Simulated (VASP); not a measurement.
## HgS: band structure with PBE

HgS:

```
Hg S
1.0
     4.14500    0.00000    0.00000
    -2.07250    3.58968    0.00000
     0.00000    0.00000    9.49600
Hg S
3 3
Direct
  0.28020 0.28020 0.00000
  0.00000 0.71980 0.33333
  0.71980 0.00000 0.66667
  0.51110 0.51110 0.50000
  0.00000 0.48890 0.83333
  0.48890 0.00000 0.16667
```

Measurements of this composition are mostly on another form, of space group No. 152.

- Program: VASP 6.6.1
- Task: band structure
- Functional: PBE
- Potentials or basis: VASP PAW PBE potentials, release 64 (Hg, S)
- Cutoff: 520 eV
- k mesh: 6 × 6 × 2
- Occupations: gaussian, width 0.02 eV
- Spin: spin-orbit coupling, no magnetisation
- Ladder: free
- Further INCAR settings: ALGO = Normal; EDIFF = 1e-06

The pressure is 4.3 GPa. The largest force is 0.342 eV/Å and the valence electrons inside the program's atomic spheres are Hg 10.52; S 3.68.

Forces on the atoms (eV/Å):
```
Hg  -0.004 -0.007  0.000
Hg  -0.004  0.007  0.000
Hg   0.008  0.000  0.000
S   -0.171 -0.297  0.000
S   -0.171  0.297  0.000
S    0.342  0.000  0.000
```

Stress tensor (GPa, compression positive):
```
4.14 0.00 0.00
0.00 4.14 0.00
0.00 0.00 4.53
```

It took 3.7 min on 4 MPI ranks on AMD EPYC 9R14 (Zen 4), on a shared host, peak memory 0.68 GiB a rank.
